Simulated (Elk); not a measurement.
LiBr:

```
Br Li
1.0
     0.00000    2.75065    2.75065
     2.75065    0.00000    2.75065
     2.75065    2.75065    0.00000
Br Li
1 1
Direct
  0.50000 0.50000 0.50000
  0.00000 0.00000 0.00000
```

Base run:

```yaml
Program: Elk 11.2.3 (patched build)
Functional: PBEsol
Potentials_or_basis: APW+lo
rgkmax: 8
k_mesh: 8 × 8 × 8
Occupations: fermi-dirac, width 0.05 eV
Spin: no spin polarisation
```

Its results: band gap on the k mesh 4.78 eV, direct.

Problem. The run is repeated on the same cell with these changes: functional from PBEsol to LDA. What comes out?

Solution. Band gap on the k mesh 4.65 eV, direct.

Wall time of the runs with 2 atoms in the input: LDA band structure, 11 s; PBEsol band structure, 12 s. They ran on 2 threads of Arm Neoverse V2. This isn't a like-for-like benchmark. The hosts were shared, so the times are rough.
